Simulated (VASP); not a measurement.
A run of VASP 6.6.1 is set up as follows.

Contents of INCAR:

```
SYSTEM = ZrTi
ALGO     = Normal         ! electronic algorithm
EDIFF    = 1E-6           ! SCF threshold, eV
EDIFFG   = -0.01          ! ionic threshold
ENCUT    = 600            ! plane-wave cutoff, eV
IBRION   = 2              ! ionic algorithm
ISIF     = 3              ! what is computed and relaxed
ISMEAR   = 1              ! smearing method
IVDW     = 13             ! dispersion correction
LASPH    = .True.         ! aspherical terms in the spheres
LCHARG   = .False.        ! write CHGCAR
LMIXTAU  = .True.       
LREAL    = .False.        ! projectors in reciprocal space
LWAVE    = .False.        ! write WAVECAR
METAGGA  = R2SCAN         ! meta-GGA
NELM     = 100            ! most SCF steps
NSW      = 60             ! ionic steps
PREC     = Accurate       ! precision mode
SIGMA    = 0.1            ! smearing width, eV
VDW_A1   = 0.51559235   
VDW_A2   = 5.77342911   
VDW_S6   = 1.0          
VDW_S8   = 0.6018749
```

Contents of KPOINTS:

```
k-points
0
Gamma
  9 9 6
  0 0 0
```

Contents of POSCAR:

```
ZrTi
1.0
    3.1119350000      0.0000000000      0.0000000000
    0.0000000000      3.1119350000      0.0000000000
    0.0000000000      0.0000000000      4.1977650000
Zr Ti
1 1
Direct
    0.5000000000      0.5000000000      0.5000000000
    0.0000000000      0.0000000000      0.0000000000
```

Potentials or basis: VASP PAW PBE potentials, release 64 (Zr_sv, Ti_sv).

Run with:

```sh
$ cat potpaw_PBE.64/Zr_sv/POTCAR potpaw_PBE.64/Ti_sv/POTCAR > POTCAR
$ mpirun -np 1 vasp_std > vasp.out
```

**Question.** Predict the space group after relaxing (to 0.05 Å).

**Answer.** P4/mmm (No. 123).

**Question.** What does it give for the dispersion energy per atom?

**Answer.** -0.066 eV.

**Question.** What does it give for the band gap on the k mesh?

**Answer.** None (metal or under the smearing width).

Step by step:
```
step  energy change (eV)  largest force (eV/Å)  pressure (GPa)  volume (Å³)
   1              0.0000                0.0000           -0.33        40.65
   2             -0.0001                0.0000            0.25        40.41
   3             -0.0001                0.0000            0.06        40.51
   4             -0.0001                0.0000           -0.03        40.53
```

Caveat: the PAW data sets were made with another functional, which shifts forces and pressure a little; pairwise dispersion overbinds metals, which lowers pressure and volume.

Run time: the r2SCAN+D4 cell relaxation behind this (2 atoms in its input) took 4.2 min of wall time on one MPI rank of Intel Xeon 6975P-C (Granite Rapids). The host was shared with other jobs, which can slow a run.
